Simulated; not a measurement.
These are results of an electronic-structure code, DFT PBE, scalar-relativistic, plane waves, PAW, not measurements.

Settings: cutoff 420 eV, Γ-centred mesh 12×12×8 on the computed 4-atom cell, Gaussian smearing of 0.10 eV; no spin polarisation.

```
CELL_PARAMETERS angstrom
4.19279 0.00000 0.00000
-2.09640 3.63106 0.00000
0.00000 0.00000 5.58295
ATOMIC_POSITIONS crystal
Sb 0.33333 0.66667 0.23209
Sb 0.66667 0.33333 0.73209
Pd 0.00000 0.00000 0.01791
Pd 0.00000 0.00000 0.51791
```

Question: Is this geometry at equilibrium? Which atom feels the largest force?

Answer: It isn't. Atom 3 (Pd) feels (0.00, 0.00, -0.52) eV/Å, 0.516 eV/Å in size, and symmetry-related atoms feel the same size.

Question: Give all forces and the stress.

Answer:
```json
{"atom": "Sb1", "Fx": "0.000", "Fy": "0.000", "Fz": "0.516"}
{"atom": "Sb2", "Fx": "0.000", "Fy": "0.000", "Fz": "0.516"}
{"atom": "Pd3", "Fx": "0.000", "Fy": "0.000", "Fz": "-0.516"}
{"atom": "Pd4", "Fx": "0.000", "Fy": "0.000", "Fz": "-0.516"}
```
Stress (GPa, compression positive):
```
-0.01  0.00  0.00
 0.00 -0.01  0.00
 0.00  0.00  1.42
```

Timing: the PBE single point behind this (4 atoms in its input) needed 11 s on one thread (processor not recorded). The program was a development build.
